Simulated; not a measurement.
The system is MgGeP2.

```
Ge P Mg
1.0
    -2.87964    2.87964    5.31203
     2.87964   -2.87964    5.31203
     2.87964    2.87964   -5.31203
Ge P Mg
2 4 2
Direct
  0.75000 0.25000 0.50000
  0.00000 0.00000 0.00000
  0.65544 0.12500 0.03044
  0.09456 0.62500 0.96956
  0.37500 0.34456 0.46956
  0.87500 0.90544 0.53044
  0.25000 0.75000 0.50000
  0.50000 0.50000 0.00000
```

The cell comes from a database or a generator and needn't be the stable form of this composition.

Base run:

```yaml
Program: an electronic-structure code
Functional: LDA
Potentials_or_basis: built-in PAW
Cutoff: 420 eV
Density_cutoff: 1680 eV
k_mesh: 5 × 5 × 5
Occupations: fermi-dirac, width 0.05 eV
Spin: no spin polarisation
```

Its results: band gap on the k mesh 1.33 eV, direct; pressure -1.9 GPa; largest force 0.020 eV/Å.

Question: After a change of settings the same cell gave: band gap on the k mesh 1.74 eV, direct; pressure 0.1 GPa; largest force 0.007 eV/Å. Which change was it?
A. functional from LDA to PBEsol
B. functional from LDA to r2SCAN; cutoff from 420 eV to 500 eV; density cutoff from 1680 eV to 2000 eV
C. functional from LDA to BLYP

Answer: B.

r2SCAN gives the wider gap, since meta-GGAs in the generalised Kohn-Sham scheme recover part of the derivative discontinuity.

Caveats: the PAW data sets come from PBE, with cores solved anew for the run's functional, which leaves a small shift of forces and pressure.

Not every run made on this cell is shown here.

Wall times with 8 atoms in the input: PBEsol band structure, 6.8 s; BLYP band structure, 6.8 s; LDA band structure, 12 s; r2SCAN band structure, 46 s. They ran on 4 threads of Arm Neoverse V2 or Intel Xeon Platinum 8559C (Emerald Rapids). The times give a sense of scale, and aren't a controlled comparison. The hosts were shared with other jobs. The program was a development build.
